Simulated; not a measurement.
**How far is PAW off for HgPd?**

```xyz
2
Lattice="3.0614 0.0000 0.0000 0.0000 3.0614 0.0000 0.0000 0.0000 3.7748" Properties=species:S:1:pos:R:3 pbc="T T T"
Hg    0.0000    0.0000    0.0000
Pd    1.5307    1.5307    1.8874
```

Atom numbers follow the list: Hg1, Pd2.

Structure from Materials Project entry mp-2685 (possibly hypothetical), not relaxed further.

Spin polarisation is left out, and whether a magnetic state lies lower isn't shown here.

No spin–orbit coupling, which matters for the heavy atoms here.

All numbers are computed: DFT, LDA, PAW with the program's default frozen-core files, scalar-relativistic; DFT, LDA, all-electron LAPW, scalar-relativistic.

For PAW: a Γ-centred 12×12×10 k mesh, Fermi–Dirac smearing of 0.08 eV, cutoff 420 eV, no spin polarisation; the PAW files were made with PBE, and the program remakes their frozen cores for this functional. LAPW targets a basis error of 0.5 meV/atom. The runs share mesh, smearing and spin set-up. Plane-wave (PAW) pressures include the program's estimate of the Pulay term.

Stress and pressure are positive in compression.

Levels count from the Fermi level.

```json
{"quantity": "pressure (GPa)", "PAW": "-9.85", "LAPW": "-9.85"}
{"quantity": "stress xx (GPa)", "PAW": "-9.82", "LAPW": "-9.82"}
{"quantity": "stress zz (GPa)", "PAW": "-9.92", "LAPW": "-9.91"}
{"quantity": "highest filled level at A (eV)", "PAW": "-0.778", "LAPW": "-0.778"}
{"quantity": "lowest empty level at A (eV)", "PAW": "1.331", "LAPW": "1.330"}
{"quantity": "highest filled level at Z (eV)", "PAW": "-1.454", "LAPW": "-1.455"}
{"quantity": "lowest empty level at Z (eV)", "PAW": "12.361", "LAPW": "12.359"}
{"quantity": "highest filled level at X (eV)", "PAW": "-1.864", "LAPW": "-1.864"}
{"quantity": "lowest empty level at X (eV)", "PAW": "0.216", "LAPW": "0.217"}
```

PAW's pressure differs from the LAPW value by about 0.01 GPa or less.

Run times: of two timed runs behind this (inputs of 2 atoms), the shorter took 10 s of wall time and the longer 1.7 min, on one thread (processor not recorded). Launch command: `dft run input.yaml --threads 1 --pin off --max-ram 2048MiB --backend cpu --events-out ev --progress --plain --runs-dir out`. The program was a development build.
